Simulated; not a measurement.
SrC2 under changes of volume

One of the cells (19.089 Å³/atom); the others are scaled copies at fixed shape and fractional positions:

```xyz
3
Lattice="-2.0572 2.0572 3.3830 2.0572 -2.0572 3.3830 2.0572 2.0572 -3.3830" Properties=species:S:1:pos:R:3 pbc="T T T"
Sr    0.0000    0.0000    0.0000
C     0.0000    0.0000    3.9784
C     0.0000    0.0000    2.7876
```

```yaml
Program: an electronic-structure code
Functional: PBEsol
Potentials_or_basis: all-electron LAPW, scalar-relativistic
Cutoff: 754 eV (chosen from the basis error)
Basis_error_allowed: 0.001 eV/atom
k_mesh: 9 × 9 × 9
Occupations: fermi-dirac, width 0.05 eV
Spin: no spin polarisation
```

```csv
volume (Å³/atom),energy over the lowest point (meV/atom),pressure (GPa),gap on the mesh (eV),largest force (eV/Å)
17.943,75.01,11.4,1.75,9.296
18.325,50.70,9.1,1.79,8.343
18.707,31.70,6.9,1.82,7.443
19.089,17.55,5.0,1.85,6.593
19.470,7.80,3.2,1.88,5.791
19.852,?,?,?,?
20.234,0.00,0.1,1.93,4.313
```

Problem. What does the run at 19.852 Å³/atom give?

Solution. Energy over the lowest point 2.07 meV/atom; pressure 1.6 GPa; gap on the mesh 1.91 eV; largest force 5.031 eV/Å.

Worked out: A Birch-Murnaghan fit of order 3 (a polynomial in V^(-2/3)) to the other rows has its minimum at 20.27 Å³/atom, just outside them, with B0 = V·E''(V) = 74 GPa and B' = 3.8 at fixed shape and positions, which overstates the stiffness. It gives 2.07 meV/atom at 19.852 Å³/atom, against the run's 2.07, and -dE/dV = 1.6 GPa, against 1.6. A straight line through the other rows of the gap, of slope 1.49 eV per unit of ln V, gives 1.91 eV, against the run's 1.91.

Energies are extrapolated to zero smearing.

Caveats: an odd mesh through Γ misses points on the zone boundary, where band edges often lie; forces of over 1 eV/Å show positions far from the minimum, so gaps and moduli don't describe the material at rest. Spin-orbit coupling on Sr is left out.

Cost: 7 timed runs behind this (PBEsol single point; inputs of 3 atoms) needed 54 to 62 s of wall time each (median 56 s), on 2 threads of Intel Xeon Platinum 8175M (Skylake/Cascade Lake). Launch command: `dft run input.yaml --threads 2 --pin off --max-ram 8192MiB --backend cpu --events-out ev --progress --plain --runs-dir out`. The hosts were shared with other jobs. The program was a development build.
